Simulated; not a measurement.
**NaGa4: reading a single point**

```xyz
5
Lattice="0.0000 4.2014 0.0000 4.2014 0.0000 0.0000 2.1007 2.1007 -5.5663" Properties=species:S:1:pos:R:3 pbc="T T T"
Ga    2.1007    2.1007   -1.3248
Ga    4.2014    4.2014   -4.2415
Na    0.0000    0.0000    0.0000
Ga    2.1007    4.2014   -2.7832
Ga    4.2014    2.1007   -2.7832
```

Single point with PBE, no spin polarisation. Cutoff 420 eV, PAW datasets, 7×7×7 Γ-centred k mesh, methfessel-paxton filling (width 0.1423 eV).

(1) Which atom feels the largest force, and which way?

(2) Which element gives electrons and which takes them?

(3) What does the stress say?

(4) Metal or insulator?

(5) Describe some of the short contacts.

Origin: a database entry at a rescaled volume.

## Answers

(1) The largest is on Ga1 (and as large on other atoms): 1.29 eV/Å, components (0.00, 0.00, 1.29). It makes 125° with the line to a nearest neighbour, Ga4 at 2.56 Å.

(2) Bader charges in e: Na +0.81, Ga -0.32 to -0.09. In the mean Na gives up most and Ga takes most.

(3) The pressure is 3.5 GPa (compression positive), so with the atoms held at these fractions the cell would first expand; the forces are large, so a full relaxation may end otherwise. The principal stresses 2.7, 4.0, 4.0 GPa differ, so its shape would change too.

(4) It is a metal, with about 1.4 states/eV a cell as the mean within 0.25 eV of the Fermi level, mostly Ga p (82 %) and Ga s (15 %).

(5) Ga–Ga at 2.56 Å: least valence density 0.33 e/Å³ and ELF 0.51 there. Na–Ga at 3.25 Å: least valence density 0.05 e/Å³ and ELF 0.04 there. Both are smooth PAW fields, read partly inside the augmentation spheres.

Timing: the run behind this (5 atoms in its input) needed 38 s of wall time on one thread (processor not recorded). The program was a development build.
